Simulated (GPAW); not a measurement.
Crystal: In3Sb.

```
CELL_PARAMETERS angstrom
4.83696 0.00000 0.00000
0.00000 4.83696 0.00000
0.00000 0.00000 4.83696
ATOMIC_POSITIONS crystal
Sb 0.00000 0.00000 0.00000
In 0.00000 0.50000 0.50000
In 0.50000 0.00000 0.50000
In 0.50000 0.50000 0.00000
```

The cell comes from a database or a generator and needn't be the stable form of this composition.

| Item | Value |
| --- | --- |
| Program | GPAW 26.7.0 |
| Task | relaxation of cell and atoms |
| Functional | PBEsol |
| Dispersion | D3(BJ)+ATM |
| Potentials or basis | PAW data sets generated in the run's folder for this functional |
| Cutoff | 600 eV |
| Basis | pw |
| k mesh | 6 × 6 × 6 |
| Occupations | fermi-dirac, width 0.05 eV |
| Spin | no spin polarisation |

At the start: pressure -4.8 GPa; volume 28.29 Å³/atom.

Question: How do energy, volume and symmetry change on relaxing?

Answer: Over 5 steps the energy falls by 54.2 meV/atom and the volume is 25.05 Å³/atom (-11.4 %); space group Pm-3m (No. 221, to 0.05 Å).

The path:
```
step  energy change (eV)  largest force (eV/Å)  pressure (GPa)  volume (Å³)
   1              0.0000                0.0000           -4.83       113.17
   2             -0.0297                0.0000           -4.56       112.14
   3             -0.2082                0.0000            1.25        98.06
   4             -0.2166                0.0000           -0.24       100.64
   5             -0.2169                0.0000           -0.01       100.21
```

Final structure:
```yaml
crystal:
  lattice:
    - [4.64490, 0.00000, 0.00000]
    - [0.00000, 4.64490, 0.00000]
    - [0.00000, 0.00000, 4.64490]
  atoms:
    - { symbol: Sb, position: [0.00000, 0.00000, 0.00000] }
    - { symbol: In, position: [0.00000, 0.50000, 0.50000] }
    - { symbol: In, position: [0.50000, 0.00000, 0.50000] }
    - { symbol: In, position: [0.50000, 0.50000, 0.00000] }
```

Caveat: the real-space grid changes only in steps as the cell moves; pairwise dispersion overbinds metals, which lowers pressure and volume.

Timing: the GPAW run behind this (4 atoms in its input) needed 3.8 min on one thread of Arm Neoverse V2. The host was shared with other jobs.
